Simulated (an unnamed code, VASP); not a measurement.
**One calculation of GaAs, two programs**

File INCAR:

```
SYSTEM = GaAs
PREC = Accurate ; ENCUT = 600
EDIFF = 1E-6 ; ISMEAR = -1
SIGMA = 0.05 ; LREAL = .False.
LASPH = .True. ; NELM = 100
ALGO = Fast ; ISIF = 3
LWAVE = .False. ; LCHARG = .False.
GGA = RE ; IVDW = 13
IBRION = 2 ; NSW = 40
EDIFFG = -0.02
```

File KPOINTS:

```
Automatic mesh
0
Gamma
  8 8 4
  0 0 0
```

The input POSCAR:

```
GaAs
1.0
    3.9935904432      0.0000000000      0.0000000000
   -1.9967952216      3.4585507761      0.0000000000
    0.0000000000      0.0000000000      6.5861091900
As Ga
2 2
Direct
    0.6666666667      0.3333333333      0.8740159000
    0.3333333333      0.6666666667      0.3740159000
    0.6666666667      0.3333333333      0.4999841000
    0.3333333333      0.6666666667      0.9999841000
```

input.yaml

```yaml
crystal:
  lattice:
    - [3.9935904432, 0.0, 0.0]
    - [-1.9967952216, 3.4585507761, 0.0]
    - [0.0, 0.0, 6.58610919]
  atoms:
    - { symbol: As, position: [0.6666666667, 0.3333333333, 0.8740159] }
    - { symbol: As, position: [0.3333333333, 0.6666666667, 0.3740159] }
    - { symbol: Ga, position: [0.6666666667, 0.3333333333, 0.4999841] }
    - { symbol: Ga, position: [0.3333333333, 0.6666666667, 0.9999841] }
hamiltonian:
  xc: revpbe
  pseudopotentials: { kind: paw }
  dispersion: d4
kpoints:
  mp_grid: { grid: [8, 8, 4] }
scf:
  occupations: { method: fermi_dirac, width: 0.05 }
output:
  forces: true
  stress: true
  write_density: true
  write_potential: true
  elf: true
  volumetric_format: npy
relax:
  f_tol: 0.01
  max_steps: 40
  cell: { stress_tol: 0.05 }
```

Measurements of this composition are mostly on another form, of space group No. 216.

Alike in both runs: task relaxation of cell and atoms; functional revPBE; dispersion D4; k mesh 8 × 8 × 4; occupations fermi-dirac, width 0.05 eV; no spin polarisation.

```csv
,VASP,unnamed code
version,VASP 6.6.1,unnamed code
potentials or method,"VASP PAW PBE potentials, release 64 (As, Ga_d)",unnamed-code PAW
plane-wave cutoff (eV),600,420
valence electrons in the cell,36,56
```

VASP gave:

| Property | Result |
| --- | --- |
| gap on the k mesh at the Fermi level, each at its own relaxed structure (eV) | 0.66 |
| relaxed volume (Å³/atom) | 22.45 |
| relaxed cell length with the largest relative difference (Å) | 3.976 |
| energy change over the relaxation (meV/atom) | -1 |

**Question.** Which values does the unnamed code return?

**Answer.** gap on the k mesh at the Fermi level, each at its own relaxed structure (eV): 0.67; relaxed volume (Å³/atom): 22.39; relaxed cell length with the largest relative difference (Å): 3.972; energy change over the relaxation (meV/atom): -1.

The two sets of potentials don't hold the same shells in valence.

Caveats: the PAW data sets were made with another functional, which shifts forces and pressure a little (VASP); the plane-wave basis is chosen anew once the cell has moved, so the energies of steps on either side of that aren't comparable (unnamed code); the PAW data sets come from PBE, with cores solved anew for the run's functional, which leaves a small shift of forces and pressure (unnamed code). A k mesh can miss the band edges.

Run times:

- unnamed code: 26 s of wall time on 2 threads of an Intel Xeon at 2.5 GHz (Skylake/Cascade Lake), started by `dft run input.yaml --threads 2 --pin off --max-ram 5632MiB --backend cpu --events-out ev --progress --plain --runs-dir out`.

Each run was timed once on a shared host, so it is rough. The unnamed code's time covers its whole relaxation, of 4 steps. The unnamed code was a development build.
